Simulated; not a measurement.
# Symmetry broken, then relaxed in HfSi$_{2}$

Level of theory: DFT PBE, scalar-relativistic, plane waves, PAW. The runs took a 420 eV cutoff, a Γ-centred 10×10×10 mesh and Gaussian smearing (0.15 eV). Spin–orbit coupling is left out, which can shift energies with elements as heavy as these. No spin polarisation. Energies are free energies at this smearing, counted from the undisturbed cell; pressure is positive in compression.

Reference structure (relaxed at this level; it needn't be the usual structure):

```xyz
6
Lattice="1.8413 -7.2960 0.0000 1.8413 7.2960 0.0000 0.0000 0.0000 3.6598" Properties=species:S:1:pos:R:3 pbc="T T T"
Hf    1.8413   -5.7571    2.7448
Hf    1.8413    5.7571    0.9149
Si    1.8413   -0.7920    2.7448
Si    1.8413    0.7920    0.9149
Si    1.8413    3.6439    2.7448
Si    1.8413   -3.6439    0.9149
```

The atoms are displaced (Å, in the unstrained cell):

| atom | ux | uy | uz |
| --- | --- | --- | --- |
| Hf1 | 0.034 | 0.054 | -0.004 |
| Hf2 | 0.092 | 0.045 | 0.062 |
| Si3 | -0.057 | -0.107 | -0.054 |
| Si4 | -0.051 | 0.086 | -0.076 |
| Si5 | -0.056 | -0.052 | 0.035 |
| Si6 | 0.038 | -0.026 | 0.037 |

Cell and atoms are then relaxed.

Question: Does the relaxation return to the undisturbed structure?

Answer: Yes (up to a choice of domain or origin): same space group and volume, and an energy 0.0 meV/atom from it. The disturbance itself cost 73.5 meV/atom. The final space group reads Cmcm (tolerance 0.05 Å) and the volume changes by 0.00 %.

Final structure:

```xyz
6
Lattice="1.8412 -7.2971 0.0002 1.8414 7.2972 -0.0001 0.0000 -0.0001 3.6590" Properties=species:S:1:pos:R:3 pbc="T T T"
Hf    1.8412   -5.7577    2.7443
Hf    1.8414    5.7577    0.9147
Si    1.8413   -0.7919    2.7443
Si    1.8413    0.7919    0.9147
Si    1.8414    3.6445    2.7441
Si    1.8413   -3.6445    0.9149
```

The relaxation, step by step (energy from the first step; small jumps at an unchanged geometry come where the plane waves are selected anew for the new cell):

```csv
step,ΔE (meV/atom),largest force component (eV/Å),pressure (GPa)
1,0.0,1.899,1.36
2,-35.6,1.298,3.11
3,-35.2,0.481,-1.00
4,-72.5,0.123,-0.54
5,-73.5,0.015,0.02
6,-73.5,0.003,0.00
7,-73.5,0.003,0.00
```

Frames along the relaxation (Å, eV/Å):

```xyz
6
Lattice="1.841 -7.296 0.000 1.841 7.296 0.000 0.000 0.000 3.660" Properties=species:S:1:pos:R:3:forces:R:3 pbc="T T T" step=1
Hf    1.875   -5.703    2.741   -0.986   -0.878   -0.496
Hf    1.933    5.802    0.977   -1.899   -0.750   -1.357
Si    1.784   -0.899    2.691    1.565    1.074    1.181
Si    1.791    0.878    0.839    0.854   -0.817    0.768
Si    1.785    3.592    2.780    0.621    0.797   -0.006
Si    1.879   -3.669    0.952   -0.155    0.574   -0.090
6
Lattice="1.856 -7.204 0.019 1.807 7.192 -0.053 -0.034 -0.018 3.654" Properties=species:S:1:pos:R:3:forces:R:3 pbc="T T T" step=2
Hf    1.820   -5.745    2.737    0.533    0.767    0.510
Hf    1.733    5.675    0.831    1.298    0.393    0.769
Si    1.812   -0.886    2.742   -0.682    0.570   -0.485
Si    1.869    0.769    0.923   -0.738   -0.155   -0.559
Si    1.779    3.636    2.711    0.126   -0.724   -0.157
Si    1.876   -3.541    0.916   -0.536   -0.851   -0.078
6
Lattice="1.750 -7.497 -0.007 1.756 7.498 0.018 0.011 0.006 3.790" Properties=species:S:1:pos:R:3:forces:R:3 pbc="T T T" step=3
Hf    1.762   -5.860    2.842   -0.095   -0.413   -0.103
Hf    1.775    5.874    0.974   -0.214    0.207   -0.149
Si    1.761   -0.733    2.842    0.105   -0.189    0.089
Si    1.746    0.765    0.945    0.125    0.078    0.117
Si    1.770    3.801    2.854   -0.077   -0.164    0.037
Si    1.736   -3.824    0.946    0.156    0.481    0.009
6
Lattice="1.850 -7.288 0.003 1.860 7.290 0.000 0.004 -0.001 3.651" Properties=species:S:1:pos:R:3:forces:R:3 pbc="T T T" step=4
Hf    1.855   -5.755    2.743   -0.037    0.060   -0.032
Hf    1.863    5.762    0.916   -0.068   -0.117   -0.040
Si    1.852   -0.786    2.740    0.071   -0.102    0.027
Si    1.854    0.784    0.914    0.035    0.123    0.021
Si    1.856    3.640    2.738    0.042   -0.008    0.010
Si    1.861   -3.639    0.914   -0.043    0.044    0.014
6
Lattice="1.841 -7.297 0.000 1.840 7.297 0.000 0.000 0.000 3.660" Properties=species:S:1:pos:R:3:forces:R:3 pbc="T T T" step=5
Hf    1.841   -5.758    2.745   -0.003    0.006    0.003
Hf    1.840    5.758    0.915    0.000   -0.006   -0.002
Si    1.841   -0.791    2.745    0.001   -0.010    0.000
Si    1.840    0.791    0.915    0.001    0.008    0.000
Si    1.840    3.646    2.745    0.001   -0.014   -0.001
Si    1.841   -3.646    0.915    0.000    0.015    0.000
6
Lattice="1.841 -7.297 0.000 1.841 7.297 0.000 0.000 0.000 3.659" Properties=species:S:1:pos:R:3:forces:R:3 pbc="T T T" step=6
Hf    1.841   -5.758    2.744    0.000   -0.001    0.000
Hf    1.841    5.758    0.915    0.000    0.001   -0.001
Si    1.841   -0.792    2.744    0.000    0.001    0.000
Si    1.841    0.792    0.915    0.000   -0.001    0.000
Si    1.841    3.644    2.744    0.000   -0.003    0.000
Si    1.841   -3.645    0.915    0.000    0.003    0.000
6
Lattice="1.841 -7.297 0.000 1.841 7.297 0.000 0.000 0.000 3.659" Properties=species:S:1:pos:R:3:forces:R:3 pbc="T T T" step=7
Hf    1.841   -5.758    2.744    0.000   -0.001    0.001
Hf    1.841    5.758    0.915    0.000    0.001   -0.001
Si    1.841   -0.792    2.744    0.000    0.001    0.000
Si    1.841    0.792    0.915    0.000   -0.001    0.000
Si    1.841    3.644    2.744    0.000   -0.003    0.000
Si    1.841   -3.645    0.915    0.000    0.003    0.000
```

Cost: 3 runs of about 9.9 core-minutes in all, on AMD EPYC 9R45 (Zen 5) (shared hosts).